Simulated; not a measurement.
Zr2S4N, a slab with vacuum:

```
S Zr N
1.0
     7.26000    0.00000    0.00000
    -3.63000    6.28734    0.00000
     0.00000    0.00000   21.06414
S Zr N
8 4 2
Direct
  0.33333 0.16667 0.37979
  0.33333 0.66667 0.37979
  0.83333 0.16667 0.37979
  0.83333 0.66667 0.37979
  0.16667 0.33333 0.51821
  0.16667 0.83333 0.51821
  0.66667 0.33333 0.51821
  0.66667 0.83333 0.51821
  0.00000 0.00000 0.44900
  0.00000 0.50000 0.44900
  0.50000 0.00000 0.44900
  0.50000 0.50000 0.44900
  0.91667 0.83333 0.59037
  0.91002 0.68000 0.59742
```

The cell isn't the ideal one: N2 (tilted) over a bridge site of the (0 0 1) slab of ZrS2, cut from the database cell, not relaxed.

Base run:

| Item | Value |
| --- | --- |
| Program | unnamed code |
| Functional | r2SCAN |
| Potentials or basis | built-in PAW |
| Cutoff | 500 eV |
| Density cutoff | 2000 eV |
| k mesh | 4 × 4 × 1 |
| Occupations | fermi-dirac, width 0.05 eV |
| Spin | no spin polarisation |

Its results: band gap on the k mesh 1.26 eV, direct; largest force 3.888 eV/Å.

Question: The run is repeated on the same cell with these changes: functional from r2SCAN to PBEsol; cutoff from 500 eV to 420 eV; density cutoff from 2000 eV to 1680 eV. What comes out?

Answer: Band gap on the k mesh 0.88 eV, direct; largest force 3.477 eV/Å.

r2SCAN gives the wider gap, since meta-GGAs in the generalised Kohn-Sham scheme recover part of the derivative discontinuity.

Caveats: the PAW data sets come from PBE, with cores solved anew for the run's functional, which leaves a small shift of forces and pressure.

Not every run made on this cell is shown here.

Wall times with 14 atoms in the input: PBEsol band structure, 69 s; r2SCAN band structure, 2 min. They ran on 4 threads of Arm Neoverse V2. Launch command: `dft run input.yaml --threads 4 --pin off --max-ram 11264MiB --backend cpu --events-out ev --progress --plain --runs-dir out`. This isn't a like-for-like benchmark. The hosts were shared with other jobs. The program was a development build.
